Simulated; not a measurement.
# CuNi: the effect of target pressure

Crystal: CuNi.

```
CELL_PARAMETERS angstrom
1.23899 0.71533 4.07152
-1.23899 0.71533 4.07152
0.00000 -1.43066 4.07152
ATOMIC_POSITIONS crystal
Cu 0.00000 0.00000 0.00000
Ni 0.50000 0.50000 0.50000
```

The cell comes from a database or a generator and needn't be the stable form of this composition.

Alike in all runs:

```yaml
Program: an electronic-structure code
Task: relaxation of cell and atoms
Functional: PBE
Potentials_or_basis: all-electron LAPW, scalar-relativistic
Basis_error_allowed: 0.001 eV/atom
k_mesh: 9 × 9 × 9
Occupations: fermi-dirac, width 0.05 eV
Spin: collinear spin, ferromagnetic start
Starting_moments: "[0.6, 1.0] μB"
```

Each run relaxes the cell or the atoms first.

```tsv
target pressure	target pressure	relaxed volume (Å³/atom)
0 GPa	-	11.30
2 GPa	2 GPa	?
5 GPa	5 GPa	11.00
10 GPa	10 GPa	10.74
20 GPa	20 GPa	10.30
30 GPa	30 GPa	9.95
```

What does the run with target pressure 2 GPa give?

Relaxed volume 11.17 Å³/atom.

Worked out: In Murnaghan's law V^(-B') rises as a straight line in P. The other rows fit best with B' = 4.5, V0 = 11.30 Å³/atom and B0 = 174 GPa, which gives 11.17 Å³/atom at 2 GPa, against the run's 11.17.

Caveats: the k mesh is thin for a metal, which can move the energy by tens of meV per atom; the starting moments weren't kept.

Time and hardware: 6 timed runs behind this (PBE cell relaxation; inputs of 2 atoms) needed 1.9 to 2.3 min of wall time each (median 2 min), on 2 threads of Arm Neoverse V1. Launch command: `dft run input.yaml --threads 2 --pin off --max-ram 6144MiB --backend cpu --events-out ev --progress --plain --runs-dir out`. The hosts were shared with other jobs. The program was a development build.
